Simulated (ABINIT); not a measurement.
The system is TiSi.

```
CELL_PARAMETERS angstrom
3.79895 0.00000 0.00000
0.00000 1.80670 2.13948
0.00000 -1.80670 2.13948
ATOMIC_POSITIONS crystal
Ti 0.00000 0.04484 0.04484
Si 0.50000 0.55666 0.55666
```

The cell comes from a database or a generator and needn't be the stable form of this composition.

```yaml
Program: ABINIT 10.8.3 (patched build)
Task: relaxation of cell and atoms
Functional: LDA
Potentials_or_basis: JTH PAW LDA v2.0
Cutoff: 408 eV
k_mesh: 7 × 10 × 10
Occupations: fermi-dirac, width 0.05 eV
Spin: no spin polarisation
```

At the start: pressure -7.6 GPa; volume 14.68 Å³/atom.

Task: Where does the relaxation end?

Result: Over 16 steps the energy falls by 23.6 meV/atom and the volume is 13.79 Å³/atom (-6.1 %); space group Cmmm (No. 65, to 0.05 Å).

The path:
| step | energy change (eV) | largest force (eV/Å) | pressure (GPa) | volume (Å³) |
| --- | --- | --- | --- | --- |
| 1 | 0.0000 | 0.0334 | -7.64 | 29.37 |
| 2 | -0.0264 | 0.0400 | -4.64 | 28.69 |
| 3 | -0.0414 | 0.0480 | 0.40 | 27.68 |
| 4 | -0.0422 | 0.0472 | 0.20 | 27.70 |
| 5 | -0.0462 | 0.0423 | -0.26 | 27.66 |
| 6 | -0.0464 | 0.0410 | -0.07 | 27.59 |
| 7 | -0.0464 | 0.0399 | 0.02 | 27.58 |
| 8 | -0.0467 | 0.0316 | 0.31 | 27.52 |
| 9 | -0.0468 | 0.0234 | 0.31 | 27.51 |
| 10 | -0.0469 | 0.0145 | 0.14 | 27.55 |
| 11 | -0.0470 | 0.0112 | -0.02 | 27.58 |
| 12 | -0.0470 | 0.0086 | -0.13 | 27.60 |
| 13 | -0.0471 | 0.0044 | -0.19 | 27.61 |
| 14 | -0.0471 | 0.0009 | -0.13 | 27.60 |
| 15 | -0.0471 | 0.0004 | -0.03 | 27.59 |
| 16 | -0.0471 | 0.0001 | 0.00 | 27.58 |

Final structure:
```xyz
2
Lattice="3.7821 0.0000 0.0000 0.0000 1.7798 2.0488 0.0000 -1.7798 2.0488" Properties=species:S:1:pos:R:3 pbc="T T T"
Ti    0.0000    0.0000    0.2080
Si    1.8910    0.0000    2.2567
```

Time and hardware: the LDA cell relaxation behind this (2 atoms in its input) took 4.7 min on one thread of Arm Neoverse V2. The command was `abinit run.abi > log 2>&1`. The host was shared with other jobs, which can slow a run.
